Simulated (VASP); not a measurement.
Crystal: YHSe.

```xyz
3
Lattice="3.8409 0.0000 0.0000 -1.9205 3.3263 0.0000 0.0000 0.0000 3.9155" Properties=species:S:1:pos:R:3 pbc="T T T"
Y     0.0000    0.0000    0.0000
Se    1.9205    1.1088    1.9578
H     0.0000    2.2176    0.0000
```

The cell comes from a database or a generator and needn't be the stable form of this composition.

* Program: VASP 6.6.1
* Task: single point
* Functional: PBE
* Potentials or basis: VASP PAW PBE potentials, release 64 (Y_sv, Se, H)
* Cutoff: 520 eV
* k mesh: 8 × 8 × 7
* Occupations: fermi-dirac, width 0.05 eV
* Spin: no spin polarisation

On this cell: pressure 0.1 GPa; largest force under 0.003 eV/Å; band gap on the k mesh 1.59 eV, indirect (least direct gap 1.99 eV).

The same run follows on a disturbed copy (atoms moved at random, drawn with an rms of 0.05 Å):

```
CELL_PARAMETERS angstrom
3.84093 0.00000 0.00000
-1.92047 3.32634 0.00000
0.00000 0.00000 3.91555
ATOMIC_POSITIONS crystal
Y 0.00076 0.98959 0.01589
Se 0.66298 0.32891 0.49321
H 0.33237 0.66637 0.98697
```

**Question.** What changes?

**Answer.** The energy moves by +10.3 meV/atom; pressure 0.5 GPa; largest force 0.612 eV/Å; band gap on the k mesh 1.61 eV, indirect (least direct gap 2.01 eV).

Forces on the atoms (eV/Å):
```
Y   -0.207  0.185 -0.545
Se   0.122 -0.070  0.438
H    0.085 -0.115  0.107
```

Stress tensor (GPa, compression positive):
```
 0.51 -0.03  0.11
-0.03  0.41 -0.07
 0.11 -0.07  0.54
```

Caveats: an odd mesh through Γ misses points on the zone boundary, where band edges often lie.

Time and hardware: of two timed runs behind this (PBE single point; inputs of 3 atoms), the shorter took 32 s of wall time and the longer 2.8 min, on one MPI rank of Intel Xeon Platinum 8488C (Sapphire Rapids). Launch command: `mpirun -np 1 vasp_std > vasp.out`. The hosts were shared, so the times are rough.
